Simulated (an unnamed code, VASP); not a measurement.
MoS2 in VASP and in the unnamed code

INCAR

```
ALGO = Fast
EDIFF = 1E-7
EDIFFG = -0.02
ENCUT = 600
GGA = PS
IBRION = 2
ISIF = 3
ISMEAR = -1
LASPH = T
LCHARG = F
LREAL = F
LWAVE = F
NELM = 60
NSW = 60
PREC = Accurate
SIGMA = 0.05
```

KPOINTS

```
k-points
0
Gamma
  10 10 3
```

Contents of POSCAR:

```
MoS2
1.0
    3.1690000000      0.0000000000      0.0000000000
   -1.5845000000      2.7444345046      0.0000000000
    0.0000000000      0.0000000000     12.3240000000
Mo S
2 4
Direct
    0.6666666667      0.3333333333      0.7500000000
    0.3333333333      0.6666666667      0.2500000000
    0.6666666667      0.3333333333      0.3770000000
    0.3333333333      0.6666666667      0.8770000000
    0.6666666667      0.3333333333      0.1230000000
    0.3333333333      0.6666666667      0.6230000000
```

input.yaml

```yaml
crystal:
  lattice:
    - [3.169, 0.0, 0.0]
    - [-1.5845, 2.7444345046, 0.0]
    - [0.0, 0.0, 12.324]
  atoms:
    - { symbol: Mo, position: [0.6666666667, 0.3333333333, 0.75] }
    - { symbol: Mo, position: [0.3333333333, 0.6666666667, 0.25] }
    - { symbol: S, position: [0.6666666667, 0.3333333333, 0.377] }
    - { symbol: S, position: [0.3333333333, 0.6666666667, 0.877] }
    - { symbol: S, position: [0.6666666667, 0.3333333333, 0.123] }
    - { symbol: S, position: [0.3333333333, 0.6666666667, 0.623] }
hamiltonian:
  xc: pbesol
  pseudopotentials: { kind: paw }
kpoints:
  mp_grid: { grid: [10, 10, 3] }
scf:
  occupations: { method: fermi_dirac, width: 0.05 }
output:
  forces: true
  stress: true
  write_density: true
  write_potential: true
  elf: true
  volumetric_format: npy
relax:
  f_tol: 0.01
  max_steps: 40
  cell: { stress_tol: 0.05 }
```

Alike in both runs: task relaxation of cell and atoms; functional PBEsol; k mesh 10 × 10 × 3; occupations fermi-dirac, width 0.05 eV; no spin polarisation.

|  | VASP | unnamed code |
| --- | --- | --- |
| version | VASP 6.6.1 | unnamed code |
| potentials or method | VASP PAW PBE potentials, release 64 (Mo_sv, S) | unnamed-code PAW |
| plane-wave cutoff (eV) | 600 | 420 |
| valence electrons in the cell | 52 | 52 |

|  | VASP | unnamed code | unnamed code less VASP |
| --- | --- | --- | --- |
| gap on the k mesh at the Fermi level, each at its own relaxed structure (eV) | 1.02 | 1.02 | -0.001 |
| relaxed volume (Å³/atom) | 17.88 | 17.91 | +0.038 |
| relaxed cell length with the largest relative difference (Å) | 12.545 | 12.577 | +0.0322 |
| energy change over the relaxation (meV/atom) | -4 | -4 | -0.1 |

Caveats: this functional lacks dispersion, which binds the layers, so the pressure and a relaxed spacing across them are unreliable; the PAW data sets were made with another functional, which shifts forces and pressure a little (VASP); an odd mesh through Γ misses points on the zone boundary, where band edges often lie (VASP); odd divisions of the mesh miss points on the zone boundary, where band edges often lie, so the gap on the mesh can be too wide (unnamed code); the plane-wave basis is chosen anew once the cell has moved, so the energies of steps on either side of that aren't comparable (unnamed code); the PAW data sets come from PBE, with cores solved anew for the run's functional, which leaves a small shift of forces and pressure (unnamed code). As with any semilocal functional, this PBEsol gap is likely too small.

Cost of the runs:

|  | VASP | unnamed code |
| --- | --- | --- |
| wall time | not given | 34 s |
| run on | 1 core | 2 threads |
| processor | Intel Xeon 6975P-C (Granite Rapids) | Intel Xeon at 2.5 GHz (Skylake/Cascade Lake) |
| launch command | `mpirun -np 1 vasp_std > vasp.out` | `dft run input.yaml --threads 2 --pin off --max-ram 5632MiB --backend cpu --events-out ev --progress --plain --runs-dir out` |

Each time is that of a single run on a shared host, so it is rough. The unnamed code's time covers its whole relaxation, of 6 steps. The unnamed code was a development build. These times show the scale of the cost.
